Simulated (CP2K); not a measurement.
Crystal: In2Au.

```xyz
3
Lattice="4.5976 0.0000 0.0000 2.2988 3.9816 0.0000 2.2988 1.3272 3.7539" Properties=species:S:1:pos:R:3 pbc="T T T"
Au    0.0000    0.0000    0.0000
In    6.8964    3.9816    2.8154
In    2.2988    1.3272    0.9385
```

* Program: CP2K 2026.2
* Task: relaxation of cell and atoms
* Functional: PBE
* Dispersion: D3(BJ)
* Potentials or basis: POTENTIAL_UZH Au GTH-PBE-q11, In GTH-PBE-q13; TZVP-MOLOPT-PBE-GTH basis
* Density cutoff: 6803 eV
* k mesh: 7 × 7 × 7
* Occupations: fermi-dirac, width 0.05 eV
* Spin: no spin polarisation

At the start: pressure 4.1 GPa; volume 22.91 Å³/atom.

Task: Where does the relaxation end?

Result: Over 6 steps the energy falls by 17.5 meV/atom and the volume is 24.38 Å³/atom (+6.4 %); space group R-3m (No. 166, to 0.05 Å).

The path:
```tsv
step	energy change (eV)	largest force (eV/Å)	volume (Å³)
1	0.0000	0.0000	68.72
2	-0.0057	0.0054	68.95
3	-0.0524	0.0722	72.71
4	-0.0526	0.0777	73.10
5	-0.0525	0.0781	73.13
6	-0.0525	0.0781	73.13
```

Final structure:
```xyz
3
Lattice="4.6730 0.0000 0.0000 2.2988 4.0687 0.0000 2.2988 1.3272 3.8463" Properties=species:S:1:pos:R:3 pbc="T T T"
Au    0.0000    0.0000    0.0000
In    6.9529    4.0469    2.8847
In    2.3176    1.3490    0.9616
```

Caveat: with these potentials and basis sets, volumes of gold and of layered tellurides can stand 1.5 % and more from those of plane-wave programs; the basis of atomic orbitals isn't converged, which shifts pressures, moduli and gaps; the run breaks the cell's symmetry a little; pairwise dispersion overbinds metals, which lowers pressure and volume.

The PBE+D3(BJ) cell relaxation behind this (3 atoms in its input) took 10 min of wall time on one thread of Arm Neoverse V2. The command was `OMP_NUM_THREADS=1 cp2k.psmp -i in2au_vcrelax.inp -o in2au_vcrelax.out`. The host was shared with other jobs.
